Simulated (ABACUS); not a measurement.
**AlGaP2 under changes of volume**

One of the cells (20.379 Å³/atom); the others are scaled copies at fixed shape and fractional positions:

```xyz
4
Lattice="3.8655 0.0000 0.0000 0.0000 3.8655 0.0000 0.0000 0.0000 5.4556" Properties=species:S:1:pos:R:3 pbc="T T T"
Ga    0.0000    0.0000    0.0000
P     1.9327    0.0000    4.0896
P     0.0000    1.9327    1.3660
Al    1.9327    1.9327    2.7278
```

The cell comes from a database or a generator and needn't be the stable form of this composition.

```yaml
Program: ABACUS 3.10.1
Functional: PBE
Potentials_or_basis: PseudoDojo NC SR 0.4.1 PBE standard
Cutoff: 1102 eV
Density_cutoff: 4408 eV
Basis: plane waves
k_mesh: 7 × 7 × 5
Occupations: fermi-dirac, width 0.05 eV
Spin: no spin polarisation
```

| volume (Å³/atom) | energy over the lowest point (meV/atom) | pressure (GPa) | gap on the mesh (eV) | largest force (eV/Å) |
| --- | --- | --- | --- | --- |
| 19.157 | 41.54 | 8.3 | 1.52 | 0.051 |
| 19.564 | ? | ? | ? | ? |
| 19.972 | 10.74 | 3.9 | 1.60 | 0.061 |
| 20.379 | 3.12 | 2.1 | 1.63 | 0.066 |
| 20.787 | 0.00 | 0.4 | 1.66 | 0.072 |
| 21.195 | 0.95 | -1.1 | 1.69 | 0.078 |
| 21.602 | 5.55 | -2.5 | 1.69 | 0.083 |

Q: What does the run at 19.564 Å³/atom give?

A: Energy over the lowest point 23.37 meV/atom; pressure 6.0 GPa; gap on the mesh 1.56 eV; largest force 0.056 eV/Å.

Worked out: A Birch-Murnaghan fit of order 3 (a polynomial in V^(-2/3)) to the other rows has its minimum at 20.89 Å³/atom with B0 = V·E''(V) = 80 GPa and B' = 4.3 at fixed shape and positions, which overstates the stiffness. It gives 23.38 meV/atom at 19.564 Å³/atom, against the run's 23.37, and -dE/dV = 6.0 GPa, against 6.0. A parabola through the other rows of the gap, of slope 1.99 eV per unit of ln V there, gives 1.56 eV, against the run's 1.56.

Energies are extrapolated to zero smearing.

Caveats: there are fewer bands than atomic start orbitals, so a level may be missed at k points of high symmetry; an odd mesh through Γ misses points on the zone boundary, where band edges often lie. Spin-orbit coupling on Ga is left out.

Run times: 7 timed runs behind this (PBE equation of state; inputs of 4 atoms) took 15 to 16 s of wall time each (median 15 s), on 4 MPI ranks of Intel Xeon Platinum 8488C (Sapphire Rapids). Launch command: `OMP_NUM_THREADS=1 mpirun -np 4 abacus > log`. The hosts were shared with other jobs.
